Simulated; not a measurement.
Ca₂AsI (R-3m), a vibration from a frozen displacement

These are results of DFT r2SCAN, scalar-relativistic, plane waves, PAW, not measurements. Settings: plane waves to 500 eV, k-mesh 6×6×6 (Γ-centred), Gaussian smearing 0.05 eV. Spin–orbit coupling is left out, which matters for the heavy elements here. No spin polarisation. Energies are free energies at this smearing, counted from the undisturbed cell; pressure is positive in compression.

Reference structure (as given, not relaxed at this level; it stands at -0.2 GPa, and it needn't be the usual structure):

```
CELL_PARAMETERS angstrom
2.19850 1.26930 7.43000
-2.19850 1.26930 7.43000
0.00000 -2.53861 7.43000
ATOMIC_POSITIONS crystal
Ca 0.23130 0.23130 0.23130
Ca 0.76870 0.76870 0.76870
As 0.50000 0.50000 0.50000
I 0.00000 0.00000 0.00000
```

Every Ca atom is moved by x along the Cartesian unit vector (-0.753, -0.435, -0.494); the cell and all other atoms stay fixed. The cell's volume is 124.40 Å³; the moved atoms weigh 80.156 u together and the others 201.826 u. Some rows repeat others by symmetry and weren't run.

| x (Å) | ΔE (meV/cell) | total force on the moved atoms along the move (eV/Å) | pressure (GPa) |
| --- | --- | --- | --- |
| -0.1000 | 27.76 | 0.5627 | -0.0395 |
| -0.0875 | 21.19 | 0.4893 | -0.0671 |
| -0.0750 | 15.52 | 0.4171 | -0.0909 |
| -0.0625 | 10.75 | 0.3460 | -0.1110 |
| -0.0500 | 6.87 | 0.2757 | -0.1274 |
| -0.0250 | 1.71 | 0.1371 | -0.1492 |
| 0.0000 | 0.00 | 0.0000 | -0.1565 |
| 0.0250 | 1.71 | -0.1371 | -0.1492 |
| 0.0500 | 6.87 | -0.2757 | -0.1274 |
| 0.0625 | 10.75 | -0.3460 | -0.1110 |
| 0.0750 | 15.52 | -0.4171 | -0.0909 |
| 0.0875 | 21.19 | -0.4893 | -0.0671 |
| 0.1000 | 27.76 | -0.5627 | -0.0395 |

Problem. What frequency belongs to this motion?

Solution. The force constant is k = −dF/dx = 5.484 eV/Å², from the parabola through x = -0.0250, 0 and 0.0250. In every cell the moved atoms swing against the rest, so the mass is μ = m₁m₂/(m₁ + m₂) = 57.371 u, and ν̃ = 521.5 cm⁻¹ × √(|k|/μ) = 161 cm⁻¹. The pattern needn't be a normal mode: ν̃² is then a weighted mean of the squared nonzero frequencies at the zone centre of this cell, taken without macroscopic field, so it lies between the lowest and the highest of them.

Problem. How far does the harmonic law reach?

Solution. At x = -0.100 Å, kx²/2 = 27.42 meV against the computed 27.76 meV (+1.2 %): the well is still close to harmonic there.

Problem. The pressure changes with x². What does that say about the frequency under compression?

Solution. With E = k(V)x²/2, k ∝ V^(−2γ) and x scaling with the cell as V^(1/3), P − P0 = −∂E/∂V = (2γ − 2/3) ΔE/V. At x = 0.0500 Å, V(P − P0) = 124.40 × 0.02909 / 160.2 eV = 22.59 meV and ΔE = 6.87 meV, so γ = 1/3 + V(P − P0)/(2ΔE) = 1.98. This is the Grüneisen parameter of the motion under uniform scaling of the cell: shrinking the cell evenly by 1 % in volume raises the frequency by about 1.98 %.

Timing: 7 of the runs behind this (r2SCAN single point; inputs of 4 atoms) took 16 to 82 s of wall time each (median 55 s), on one thread of Arm Neoverse V1 or Arm Neoverse V2. Launch command: `dft run input.yaml --threads 1 --pin off --max-ram 2560MiB --backend cpu --events-out ev --progress --plain --runs-dir out`. The hosts were shared, so the times are rough. The program was a development build.
